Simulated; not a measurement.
# Compressing ZrB: a fit and a missing row

ZrB, Fm-3m, a = 4.862 Å. The structure is a COD entry; whether it is the stable form wasn't checked. The program: PBEsol, PAW, 420 eV, Γ-centred 14×14×14 mesh on 2 atoms, Gaussian smearing 0.10 eV; no spin polarisation. Symmetry fixes shape and atoms, so the cell is only scaled; pressure is positive in compression.

```
V (Å³/atom) P (GPa)
     12.644        ?
     13.075    19.18
     13.506    11.82
     13.937     5.47
     14.368     0.00
     14.800    -4.72
     15.231    -8.79
     15.805   -13.37
```

Take V0 = 14.368 Å³/atom, fit the third-order Birch–Murnaghan form to the other rows, and predict the missing pressure.

With the Eulerian strain f = ½[(V0/V)^(2/3) − 1] and y = P/[3f(1 + 2f)^(5/2)], the form is the line y = B0 + 1.5 B0 (B0′ − 4) f. Rows (f, y): 0.03244, 168.4; 0.02105, 168.8; 0.01026, 168.9; -0.00978, 169.0; -0.01907, 169.3; -0.03079, 169.7. Means f = 0.0006850, y = 169.02; Σ(Δf)² = 0.003005, ΣΔfΔy = -0.05204; the slope is their ratio. y = 169.0 − 17.32 f GPa, so B0 = 169.0 GPa and B0′ = 4 + 2 × (-17.32)/(3 × 169.0) = 3.93. At V = 12.644, f = 0.04447, y = 168.23 and P = 27.77 GPa. The run gave 27.74 GPa, so the fit is 0.03 GPa too high, a small miss on the scale of the series.

Wall-clock times with 2 atoms in the input, where recorded: PBEsol single point (7 runs), 1.9 to 2.8 s each on one thread of Arm Neoverse V1; PBEsol cell relaxation, 2.6 s on 4 threads of AMD EPYC 7R43 (Zen 3). This isn't a like-for-like benchmark. The hosts were shared with other jobs. The program was a development build.
